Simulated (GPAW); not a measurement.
Crystal: ZrC.

```xyz
2
Lattice="0.0000 2.3650 2.3650 2.3650 0.0000 2.3650 2.3650 2.3650 0.0000" Properties=species:S:1:pos:R:3 pbc="T T T"
Zr    2.3650    2.3650    2.3650
C     0.0000    0.0000    0.0000
```

```yaml
Program: GPAW 26.7.0
Task: relaxation of cell and atoms
Functional: BLYP
Dispersion: D4
Potentials_or_basis: PAW data sets generated in the run's folder for this functional
Cutoff: 800 eV
Basis: pw
k_mesh: 10 × 10 × 10
Occupations: fermi-dirac, width 0.05 eV
Spin: no spin polarisation
```

At the start: pressure -3.7 GPa; volume 13.23 Å³/atom.

Problem. Where does the relaxation end?

Solution. Over 10 steps the energy falls by 2.4 meV/atom and the volume is 13.01 Å³/atom (-1.7 %); space group Fm-3m (No. 225, to 0.05 Å).

Step by step:
```tsv
step	energy change (eV)	largest force (eV/Å)	pressure (GPa)	volume (Å³)
1	0.0000	0.0000	-3.68	26.46
2	-0.0022	0.0000	-2.74	26.34
3	-0.0045	0.0000	-1.07	26.13
4	-0.0043	0.0000	0.94	25.89
5	-0.0044	0.0000	0.88	25.89
6	-0.0045	0.0000	0.76	25.91
7	-0.0046	0.0000	0.58	25.93
8	-0.0047	0.0000	0.37	25.95
9	-0.0048	0.0000	0.14	25.98
10	-0.0048	0.0000	-0.11	26.01
```

Final structure:
```
Zr C
1.0
     0.00000    2.35166    2.35166
     2.35166    0.00000    2.35166
     2.35166    2.35166    0.00000
Zr C
1 1
Direct
  0.50000 0.50000 0.50000
  0.00000 0.00000 0.00000
```

Caveat: the real-space grid changes only in steps as the cell moves; pairwise dispersion overbinds metals, which lowers pressure and volume.

Time and hardware: the BLYP+D4 cell relaxation behind this (2 atoms in its input) took 5.7 min (wall time) on one thread of Arm Neoverse V2. The host was shared, so the time is rough.
